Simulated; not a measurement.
## AlGa$_{3}$N$_{4}$: from supercell energies to defect levels (V on the Al site)

Theory: DFT PBE, scalar-relativistic, plane waves, PAW. Settings: 420 eV cutoff, 2×2×2 k-mesh, shifted by half a step, Gaussian smearing of 0.01 eV, collinear spin.

Host crystal, relaxed:

```xyz
8
Lattice="5.1936 0.0000 -0.0001 0.0000 3.1954 0.0000 -0.0039 0.0000 5.5322" Properties=species:S:1:pos:R:3 pbc="T T T"
Al    0.0001    1.5977    3.6917
Ga    2.5910    1.5977    1.8543
Ga    2.5894    0.0000    4.5988
Ga    5.1919    0.0000    0.9195
N     0.6183    1.5977    1.8875
N     0.6044    0.0000    4.5657
N     3.2204    0.0000    0.9191
N     3.2821    1.5977    3.6916
```

The V on the Al site was set at (0.001, 0.500, 0.667) of the host cell, in a supercell of 32 sites (367 Å³), relaxed at fixed cell in each charge q. The host's Kohn–Sham gap is 2.21 eV and its static dielectric constant 10.3 (mean). For each charge: the supercell's free energy over the neutral one with q electrons exchanged at the valence band top, F(q) − F(0) + qE_v; the image-charge term; and the term that aligns the potential far from the defect with the host's.

| q | F(q) − F(0) + qE_v (eV) | image charge (eV) | alignment (eV) |
| --- | --- | --- | --- |
| +1 | -2.166 | 0.283 | 0.233 |
| 0 | 0.000 | 0.000 | 0.000 |
| -1 | 3.505 | 0.283 | -0.372 |

Question: Add the terms and find the levels between neighbouring charges, ε(q/q′) = [A(q′) − A(q)]/(q − q′), with and without the two corrections.

Answer: A(q): -1.649 eV for +1, 0.000 eV for 0, 3.416 eV for -1.
```csv
level,corrected (eV over E_v),uncorrected (eV)
(+1/0),1.65,2.17
(0/-1),3.42,3.50
```

As a check, a point charge in a simple cubic cell of this volume has q²αe²/(2εL) = 0.278 q² eV (e² = 14.40 eV Å, α = 2.837, L = 7.16 Å); the shape of the real cell and the anisotropy of ε can change it somewhat. The term grows as q², so it pushes donor levels down and acceptor levels up. The program doubts the alignment for q = +1, -1, so levels beside it are uncertain by about that term.

Question: Which of these charges is lowest with the Fermi level at the valence band top, at mid-gap and at the conduction band bottom?

Answer: The line A(q) + qE_F that lies lowest gives the charge: +1 at E_F = 0.00 eV, +1 at E_F = 1.11 eV, 0 at E_F = 2.21 eV. (0/-1) falls outside this Kohn–Sham gap, so the change of charge isn't reached within it; the real gap is usually wider and may hold a localised level, while a level that comes from a carrier in the host's bands only marks the band edge and moves with it. In charge -1 the cell has partly filled levels, from a carrier spread over the host's bands, a defect level that the small cell broadens into a band, or a degenerate defect level that the symmetric start can't split, so the levels beside it are doubtful. In charge -1 the extra carrier may sit in the host's bands, sampled away from their edge; a term of -1.20 eV would put the level beside it at that edge (it also undoes corrections that don't apply to a spread carrier) and isn't included above. Charges beyond those computed could lie lower near the band edges.

Question: The neutral defect forms at 2.30 eV with atoms taken from and returned to the elements. What are the formation energies at those three Fermi levels, and what share of sites would hold the defect at 1200 K with E_F at mid-gap, if the host still stood at that temperature?

Answer: E_f = E_f(0) + A(q) + qE_F = 0.65, 1.76, 2.30 eV. In the dilute limit the share is exp(−E_f/k_BT) = exp(−1.756/0.1034) = 4.2×10⁻⁸, leaving out degeneracy and vibrational entropy. Both elements stand at their elemental potentials, a limit that the host or competing compounds often put out of reach. The small cell and the narrow Kohn–Sham gap leave errors of tenths of an eV or more, which change the share by orders of magnitude.

Time and hardware: 8 of the runs behind this needed 1.9 s to 1.9 min of wall time each (median 17 s), on 1 to 4 threads of AMD EPYC 7B13 (Zen 3) or Arm Neoverse V2 (where recorded). For example: PBE single point, 6.3 s on 4 threads; PBE relaxation (3 runs), 81 s to 1.9 min each on 4 threads. Launch command of the longest: `dft run input.yaml --threads 4 --pin off --max-ram 10240MiB --backend cpu --events-out ev --progress --plain --runs-dir out`. Each time covers all that its run computed. Some machines were shared with other jobs. The program was a development build.
